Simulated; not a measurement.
## K2SnH6O6: field gradients at two levels of theory

Cell: a structure deposited in the COD, ions relaxed with PBE at fixed cell.

Space group R-3:H (No. 148); a = 6.5410, c = 12.8130 Å, γ = 120.00°.

| site | Wyckoff | site symmetry | x | y | z |
| --- | --- | --- | --- | --- | --- |
| K | 6c | 3. | 0.0000 | 0.0000 | 0.2896 |
| Sn | 3a | -3. | 0.0000 | 0.0000 | 0.0000 |
| H | 18f | 1 | 0.7701 | 0.6623 | 0.4711 |
| O | 18f | 1 | 0.8740 | 0.6302 | 0.4265 |

One atom of each set is listed; the run and its k-mesh use a cell of 15 atoms with edges of 5.70, 5.70, 5.70 Å.

First run. Method: Kohn–Sham DFT, PBE, plane waves and PAW, scalar-relativistic, 420 eV cutoff, Γ-centred 5×5×5 k-points, Fermi–Dirac smearing 0.02 eV.

```csv
site,V_zz (10²¹ V/m²),η
K,-0.75,0.00
Sn,-2.81,0.00
H,3.43,0.04
O,10.32,0.93
```

Second run. The same atoms and settings, except that the functional is r2SCAN and the cutoff is 500 eV.

**Question.** What does the second run give?

**Answer.** 

```csv
site,V_zz,η,change of V_zz
K,-0.82,0.00,-0.07
Sn,-2.50,0.00,+0.31
H,3.35,0.04,-0.08
O,10.72,0.88,+0.40
```

The largest change of V_zz is on O, from 10.32 to 10.72. In per cent, |V_zz| changes by +8 on K, -11 on Sn, -2 on H, +4 on O (all sites that start above 0.5). Isomer shifts (Sn against SnO₂, from the density at the nucleus and a line fitted to measured compounds for each functional; the lines scatter by about 0.1 mm/s, so smaller changes between functionals mean little): Sn 0.11 → 0.12 mm/s.

Without spin–orbit coupling (the program notes it for Sn) the gradients can shift by some per cent, and by up to a factor of two, as the program warns. The entry's hydrogen positions were far off; the other atoms hardly move on relaxation.
For the second run: The largest force is 0.4 eV/Å, so the atoms aren't at the calculated equilibrium and relaxing them would move these values. With these PAW files V_zz is typically within 2 to 3 % of all-electron values, but misses above 10 % occur on Sn.

Cost: of two timed runs behind this (inputs of 15 atoms), the shorter took 48 s of wall time and the longer 84 s, on one thread of Arm Neoverse V1. Launch command: `dft run input.yaml --threads 1 --pin off --max-ram 2560MiB --backend cpu --events-out ev --progress --plain --runs-dir out`. The hosts were shared, and the program was a development build.
